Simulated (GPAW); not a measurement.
Crystal: KI.

```xyz
2
Lattice="0.0000 3.5328 3.5328 3.5328 0.0000 3.5328 3.5328 3.5328 0.0000" Properties=species:S:1:pos:R:3 pbc="T T T"
I     3.5328    3.5328    3.5328
K     0.0000    0.0000    0.0000
```

* Program: GPAW 26.7.0
* Task: relaxation of cell and atoms
* Functional: PBEsol
* Dispersion: D3(BJ)+ATM
* Potentials or basis: PAW data sets generated in the run's folder for this functional
* Cutoff: 600 eV
* Basis: pw
* k mesh: 7 × 7 × 7
* Occupations: fermi-dirac, width 0.05 eV
* Spin: no spin polarisation

At the start: pressure -1.1 GPa; volume 44.09 Å³/atom.

Where does the relaxation end?

Over 4 steps the energy falls by 14.5 meV/atom and the volume is 40.27 Å³/atom (-8.7 %); space group Fm-3m (No. 225, to 0.05 Å).

The path:
```csv
step,energy change (eV),largest force (eV/Å),pressure (GPa),volume (Å³)
1,0.0000,0.0000,-1.10,88.18
2,-0.0038,0.0000,-1.04,87.61
3,-0.0283,0.0000,0.20,79.35
4,-0.0290,0.0000,-0.03,80.55
```

Final structure:
```yaml
crystal:
  lattice:
    - [0.00000, 3.42775, 3.42775]
    - [3.42775, 0.00000, 3.42775]
    - [3.42775, 3.42775, 0.00000]
  atoms:
    - { symbol: I, position: [0.50000, 0.50000, 0.50000] }
    - { symbol: K, position: [0.00000, 0.00000, 0.00000] }
```

Caveat: the real-space grid changes only in steps as the cell moves.

Time and hardware: the GPAW run behind this (2 atoms in its input) took 34 s of wall time on one thread of Intel Xeon 6975P-C (Granite Rapids). The host was shared with other jobs, which can slow a run.
